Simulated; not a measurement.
## Bands of LaBi

```
CELL_PARAMETERS angstrom
0.00000 3.28250 3.28250
3.28250 0.00000 3.28250
3.28250 3.28250 0.00000
ATOMIC_POSITIONS crystal
La 0.00000 0.00000 0.00000
Bi 0.50000 0.50000 0.50000
```

Atom numbers follow the list: La1, Bi2.

The cell is COD entry 9008657, as deposited and not checked against the literature; nothing was relaxed. It differs from other determinations.

Spin–orbit coupling is left out, though it moves levels of the heavy atoms by tenths of an eV or more.

Method: DFT, PBE, all-electron LAPW, scalar-relativistic.

Numerical set-up: a Γ-centred 10×10×10 k mesh, Fermi–Dirac smearing of 0.03 eV, basis error target 0.25 meV/atom, no spin polarisation.

Points in fractions of the reciprocal vectors of this cell: Γ (0, 0, 0), X (0.5, 0, 0.5), U (0.625, 0.25, 0.625), K (0.375, 0.375, 0.75), L (0.5, 0.5, 0.5), W (0.5, 0.25, 0.75). The path joins them by straight lines in the order Γ–X–U–K–Γ–L–W–X; legs that retrace an earlier one aren't tabulated. Energies are in eV from the Fermi level.

Q: List the levels at K between -20 and 1.5 eV.

A: -16.55, -16.53, -16.40, -9.83, -1.92, -1.59, -1.03, 0.95.

Q: List the levels at X between -20 and 1.5 eV.

A: -16.59, -16.46 (×2), -10.06, -1.62, -0.30 (×2), -0.27.

Q: List the levels at U between -20 and 1.5 eV.

A: -16.55, -16.53, -16.40, -9.83, -1.92, -1.59, -1.03, 0.95.

Q: What is the band gap?

A: None at this level of theory (metallic, semimetallic, or a small gap that the functional closes).

Cost: the run behind this (2 atoms in its input) needed 28 s of wall time on one thread (processor not recorded). The program was a development build.
